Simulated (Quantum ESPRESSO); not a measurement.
# Ga (C2/c) in Quantum ESPRESSO: notebook

Runs on Ga. Level: LDA. Tasks: single point, equation of state.

Everything below comes from runs of Quantum ESPRESSO 7.5. Logs are shortened: lines on timing, memory, paths and dates and some standing lists are left out, and cuts for length are marked.

**1. Starting point**

It takes space group C2/c (No. 15, monoclinic). The conventional cell has a = 2.766 Å, b = 8.053 Å, c = 3.332 Å, α = 90.00°, β = 92.02°, γ = 90.00°. Ga (site symmetry 2) has 8 Ga at 2.69 to 2.92 Å as nearest neighbours.

This isn't the form of Ga at room conditions, which is orthorhombic.

**2. Single point, LDA, 17.43 Å³/atom**

Contents of pw.in:

```
&CONTROL
  calculation = 'scf'
  prefix = 'pwscf'
  outdir = './tmp'
  pseudo_dir = './pseudo'
  tstress = .true.
  disk_io = 'nowf'
/
&SYSTEM
  ibrav = 0
  nat = 2
  ntyp = 1
  ecutwfc = 56
  ecutrho = 448
  nbnd = 27
  occupations = 'smearing'
  smearing = 'fd'
  degauss = 0.00367493
/
&ELECTRONS
  conv_thr = 4d-10
  electron_maxstep = 120
  mixing_beta = 0.5
/
ATOMIC_SPECIES
Ga    69.7230 ga_lda_v1.4.uspp.F.UPF
CELL_PARAMETERS angstrom
   1.3547675884   -3.9443034667    0.0000000000
   1.3547675884    3.9443034667    0.0000000000
  -0.1150499344    0.0000000000    3.2619526240
ATOMIC_POSITIONS crystal
Ga     0.1310000000    0.8690000000    0.7500000000
Ga     0.8690000000    0.1310000000    0.2500000000
K_POINTS automatic
10 10 8 0 0 0
```

Potentials or basis: GBRV 1.5 LDA.

Run with:

```console
> OMP_NUM_THREADS=1 mpirun -n 2 pw.x -nk 2 -in pw.in > pw.out
```

pw.out:

```text
This program is part of the open-source Quantum ESPRESSO suite
     for quantum simulation of materials; please cite
         "P. Giannozzi et al., J. Phys.:Condens. Matter 21 395502 (2009);
         "P. Giannozzi et al., J. Phys.:Condens. Matter 29 465901 (2017);
         "P. Giannozzi et al., J. Chem. Phys. 152 154105 (2020);
     in publications or presentations arising from this work. More details at

     Message from routine setup:
     using ibrav=0 with symmetry is DISCOURAGED, use correct ibrav instead

     K-points division:     npool     =       2
     Subspace diagonalization in iterative solution of the eigenvalue problem:
     a serial algorithm will be used

     G-vector sticks info
     --------------------
     sticks:   dense  smooth     PW     G-vecs:    dense   smooth      PW
     Sum        1359     687    239                37679    13349    2725

     Using Slab Decomposition

     bravais-lattice index     =            0
     lattice parameter (alat)  =       7.8811  a.u.
     unit-cell volume          =     235.2553 (a.u.)^3
     number of atoms/cell      =            2
     number of atomic types    =            1
     number of electrons       =        38.00
     number of Kohn-Sham states=           27
     kinetic-energy cutoff     =      56.0000  Ry
     charge density cutoff     =     448.0000  Ry
     scf convergence threshold =      4.0E-10
     mixing beta               =       0.5000
     number of iterations used =            8  plain     mixing
     Exchange-correlation=  SLA  PZ   NOGX NOGC
                           (   1   1   0   0   0   0   0)

     celldm(1)=   7.881070  celldm(2)=   0.000000  celldm(3)=   0.000000
     celldm(4)=   0.000000  celldm(5)=   0.000000  celldm(6)=   0.000000

     crystal axes: (cart. coord. in units of alat)
               a(1) = (   0.324847  -0.945767   0.000000 )
               a(2) = (   0.324847   0.945767   0.000000 )
               a(3) = (  -0.027587   0.000000   0.782152 )

     reciprocal axes: (cart. coord. in units 2 pi/alat)
               b(1) = (  1.539187 -0.528672  0.054288 )
               b(2) = (  1.539187  0.528672  0.054288 )
               b(3) = ( -0.000000  0.000000  1.278523 )

     PseudoPot. # 1 for Ga read from file:
     ga_lda_v1.4.uspp.F.UPF
     Pseudo is Ultrasoft + core correction, Zval = 19.0
     Generated by new atomic code, or converted to UPF format
     Using radial grid of  871 points,  6 beta functions with:
                l(1) =   0
                l(2) =   0
                l(3) =   1
                l(4) =   1
                l(5) =   2
                l(6) =   2
     Q(r) pseudized with  8 coefficients,  rinner =    1.250   1.250   1.250
                                                       1.250   1.250

     atomic species   valence    mass     pseudopotential
     Ga               19.00    69.72300     Ga( 1.00)

      4 Sym. Ops., with inversion, found ( 2 have fractional translation)

   Cartesian axes

     site n.     atom                  positions (alat units)
         1        Ga     tau(   1) = (   0.3041567   0.6979758   0.5866142  )
         2        Ga     tau(   2) = (   0.3179500  -0.6979758   0.1955381  )

     number of k points=   227  Fermi-Dirac smearing, width (Ry)=  0.0037

     Number of k-points >= 100: set verbosity='high' to print them.

     Dense  grid:    37679 G-vectors     FFT dimensions: (  54,  54,  48)

     Smooth grid:    13349 G-vectors     FFT dimensions: (  40,  40,  30)

     Check: negative core charge=   -0.000001

     Initial potential from superposition of free atoms

     starting charge      36.0000, renormalised to      38.0000
     Starting wfcs are   24 randomized atomic wfcs +    3 random wfcs

     Self-consistent Calculation

     iteration #  1     ecut=    56.00 Ry     beta= 0.50
     Davidson diagonalization with overlap
     ethr =  1.00E-02,  avg # of iterations =  5.9

     total energy              =    -821.11080847 Ry
     estimated scf accuracy    <      18.14794599 Ry

     iteration #  2     ecut=    56.00 Ry     beta= 0.50
     Davidson diagonalization with overlap
     ethr =  1.00E-02,  avg # of iterations =  2.3

     total energy              =    -829.71582814 Ry
     estimated scf accuracy    <       4.50445179 Ry

     iteration #  3     ecut=    56.00 Ry     beta= 0.50
     Davidson diagonalization with overlap
     ethr =  1.00E-02,  avg # of iterations =  2.0

     total energy              =    -829.81849158 Ry
     estimated scf accuracy    <       0.50196150 Ry

     iteration #  4     ecut=    56.00 Ry     beta= 0.50
     Davidson diagonalization with overlap
     ethr =  1.32E-03,  avg # of iterations =  2.0

     total energy              =    -829.94591085 Ry
     estimated scf accuracy    <       0.00266330 Ry

     iteration #  5     ecut=    56.00 Ry     beta= 0.50
     Davidson diagonalization with overlap
     ethr =  7.01E-06,  avg # of iterations =  4.9

     total energy              =    -829.94691065 Ry
     estimated scf accuracy    <       0.00205460 Ry

     iteration #  6     ecut=    56.00 Ry     beta= 0.50
     Davidson diagonalization with overlap
     ethr =  5.41E-06,  avg # of iterations =  2.0

     total energy              =    -829.94712271 Ry
     estimated scf accuracy    <       0.00009873 Ry

     iteration #  7     ecut=    56.00 Ry     beta= 0.50
     Davidson diagonalization with overlap
     ethr =  2.60E-07,  avg # of iterations =  3.8

     total energy              =    -829.94716602 Ry
     estimated scf accuracy    <       0.00001180 Ry

     iteration #  8     ecut=    56.00 Ry     beta= 0.50
     Davidson diagonalization with overlap
     ethr =  3.11E-08,  avg # of iterations =  2.7

     total energy              =    -829.94716903 Ry
     estimated scf accuracy    <       0.00000002 Ry

     iteration #  9     ecut=    56.00 Ry     beta= 0.50
     Davidson diagonalization with overlap
     ethr =  5.38E-11,  avg # of iterations =  3.5

     total energy              =    -829.94716907 Ry
     estimated scf accuracy    <       0.00000002 Ry

     iteration # 10     ecut=    56.00 Ry     beta= 0.50
     Davidson diagonalization with overlap
     ethr =  4.79E-11,  avg # of iterations =  2.0

     End of self-consistent calculation

     Number of k-points >= 100: set verbosity='high' to print the bands.

     the Fermi energy is    11.9268 ev

!    total energy              =    -829.94716908 Ry
     estimated scf accuracy    <          3.7E-10 Ry
     smearing contrib. (-TS)   =      -0.00038083 Ry
     internal energy E=F+TS    =    -829.94678825 Ry

     The total energy is F=E-TS. E is the sum of the following terms:
     one-electron contribution =    -658.54016582 Ry
     hartree contribution      =     345.61525083 Ry
     xc contribution           =     -95.47529527 Ry
     ewald contribution        =    -421.54657799 Ry

     convergence has been achieved in  10 iterations

     Computing stress (Cartesian axis) and pressure

          total   stress  (Ry/bohr**3)                   (kbar)     P=       -4.28
   0.00001877   0.00000000   0.00003516            2.76        0.00        5.17
  -0.00000000  -0.00003089  -0.00000000           -0.00       -4.54       -0.00
   0.00003516   0.00000000  -0.00007514            5.17        0.00      -11.05

=------------------------------------------------------------------------------=
   JOB DONE.
=------------------------------------------------------------------------------=
```

It took 35 s on 2 MPI ranks of AMD EPYC 9R45 (Zen 5), shared host; peak memory 0.4 GiB.

What came out:

| Item | Value |
| --- | --- |
| Free energy | -11292.0065 eV |
| Pressure | -0.4 GPa |
| Band gap on the k mesh | none (metal or under the smearing width) |

**3. Single point, LDA, 17.80 Å³/atom**

pw.in, as its differences from that of step 2:

```diff
@@ -27,5 +27,5 @@
 CELL_PARAMETERS angstrom
-   1.3547675884   -3.9443034667    0.0000000000
-   1.3547675884    3.9443034667    0.0000000000
-  -0.1150499344    0.0000000000    3.2619526240
+   1.3643085195   -3.9720811669    0.0000000000
+   1.3643085195    3.9720811669    0.0000000000
+  -0.1158601719    0.0000000000    3.2849248782
 ATOMIC_POSITIONS crystal
```

Potentials or basis: GBRV 1.5 LDA.

Run with:

```console
> OMP_NUM_THREADS=1 mpirun -n 2 pw.x -nk 2 -in pw.in > pw.out
```

Run time: 35 s. Hardware: 2 MPI ranks of AMD EPYC 9R45 (Zen 5), shared host; peak memory 0.4 GiB.

Results (log left out):

```yaml
Free_energy: -11292.0016 eV
Pressure: -1.8 GPa
Band_gap_on_the_k_mesh: none (metal or under the smearing width)
```

**4. Single point, LDA, 18.17 Å³/atom**

pw.in, as its differences from that of step 3:

```diff
@@ -27,5 +27,5 @@
 CELL_PARAMETERS angstrom
-   1.3643085195   -3.9720811669    0.0000000000
-   1.3643085195    3.9720811669    0.0000000000
-  -0.1158601719    0.0000000000    3.2849248782
+   1.3737178411   -3.9994756958    0.0000000000
+   1.3737178411    3.9994756958    0.0000000000
+  -0.1166592328    0.0000000000    3.3075802485
 ATOMIC_POSITIONS crystal
```

Run with:

```console
> OMP_NUM_THREADS=1 mpirun -n 2 pw.x -nk 2 -in pw.in > pw.out
```

It took 36 s on 2 MPI ranks of AMD EPYC 9R45 (Zen 5), shared host; peak memory 0.4 GiB.

The run converged. Its results:

```
Free energy            : -11291.9910 eV
Pressure               : -2.9 GPa
Band gap on the k mesh : none (metal or under the smearing width)
```

**5. Single point, LDA, 18.54 Å³/atom**

pw.in, as its differences from that of step 4:

```diff
@@ -27,5 +27,5 @@
 CELL_PARAMETERS angstrom
-   1.3737178411   -3.9994756958    0.0000000000
-   1.3737178411    3.9994756958    0.0000000000
-  -0.1166592328    0.0000000000    3.3075802485
+   1.3830000000   -4.0265000000    0.0000000000
+   1.3830000000    4.0265000000    0.0000000000
+  -0.1174474948    0.0000000000    3.3299294416
 ATOMIC_POSITIONS crystal
```

Run with:

```console
> OMP_NUM_THREADS=1 mpirun -n 2 pw.x -nk 2 -in pw.in > pw.out
```

Wall time 36 s (2 MPI ranks of AMD EPYC 9R45 (Zen 5), shared host); peak memory 0.42 GiB.

It converged, with:

```
Free energy            : -11291.9754 eV
Pressure               : -3.9 GPa
Band gap on the k mesh : none (metal or under the smearing width)
```

**6. Single point, LDA, 18.91 Å³/atom**

pw.in, as its differences from that of step 5:

```diff
@@ -27,5 +27,5 @@
 CELL_PARAMETERS angstrom
-   1.3830000000   -4.0265000000    0.0000000000
-   1.3830000000    4.0265000000    0.0000000000
-  -0.1174474948    0.0000000000    3.3299294416
+   1.3921592073   -4.0531663400    0.0000000000
+   1.3921592073    4.0531663400    0.0000000000
+  -0.1182253154    0.0000000000    3.3519825971
 ATOMIC_POSITIONS crystal
```

Potentials or basis: GBRV 1.5 LDA.

Run with:

```console
> OMP_NUM_THREADS=1 mpirun -n 2 pw.x -nk 2 -in pw.in > pw.out
```

Wall time 40 s (2 MPI ranks of AMD EPYC 9R45 (Zen 5), shared host); peak memory 0.42 GiB.

The run converged. Its results:

| Property | Result |
| --- | --- |
| Free energy | -11291.9555 eV |
| Pressure | -4.8 GPa |
| Band gap on the k mesh | none (metal or under the smearing width) |

**7. Single point, LDA, 19.28 Å³/atom**

pw.in, as its differences from that of step 6:

```diff
@@ -27,5 +27,5 @@
 CELL_PARAMETERS angstrom
-   1.3921592073   -4.0531663400    0.0000000000
-   1.3921592073    4.0531663400    0.0000000000
-  -0.1182253154    0.0000000000    3.3519825971
+   1.4011994555   -4.0794863395    0.0000000000
+   1.4011994555    4.0794863395    0.0000000000
+  -0.1189930338    0.0000000000    3.3737493278
 ATOMIC_POSITIONS crystal
```

Run with:

```console
> OMP_NUM_THREADS=1 mpirun -n 2 pw.x -nk 2 -in pw.in > pw.out
```

Run time: 42 s. Hardware: 2 MPI ranks of AMD EPYC 9R45 (Zen 5), shared host; peak memory 0.44 GiB.

Results (log left out):

- Free energy: -11291.9320 eV
- Pressure: -5.5 GPa
- Band gap on the k mesh: none (metal or under the smearing width)

**8. Single point, LDA, 19.66 Å³/atom**

pw.in, as its differences from that of step 7:

```diff
@@ -27,5 +27,5 @@
 CELL_PARAMETERS angstrom
-   1.4011994555   -4.0794863395    0.0000000000
-   1.4011994555    4.0794863395    0.0000000000
-  -0.1189930338    0.0000000000    3.3737493278
+   1.4101245334   -4.1054710295    0.0000000000
+   1.4101245334    4.1054710295    0.0000000000
+  -0.1197509717    0.0000000000    3.3952387564
 ATOMIC_POSITIONS crystal
```

Run with:

```console
> OMP_NUM_THREADS=1 mpirun -n 2 pw.x -nk 2 -in pw.in > pw.out
```

Run time: 43 s. Hardware: 2 MPI ranks of AMD EPYC 9R45 (Zen 5), shared host; peak memory 0.44 GiB.

It converged, with:

| Item | Value |
| --- | --- |
| Free energy | -11291.9055 eV |
| Pressure | -6.1 GPa |
| Band gap on the k mesh | none (metal or under the smearing width) |

**9. Equation of state, LDA**

Potentials or basis: GBRV 1.5 LDA.

No new run: the results of the series are fitted here.

What came out:

```
Equilibrium volume                        : 17.34 Å³/atom (rough: see the caveat)
Bulk modulus at fixed shape and positions : 70 GPa (rough)
```

Energy against volume, from the lowest point:
```tsv
volume (Å³/atom)	energy (meV/atom)
17.431	0.00
17.801	2.45
18.172	7.75
18.543	15.55
18.914	25.47
19.285	37.22
19.656	50.52
```

Caveat: the minimum lies near or beyond the end of the volumes run; the cell was scaled at fixed shape and fractional positions, which overstates the stiffness of a crystal with free parameters, most of all of layers and chains.
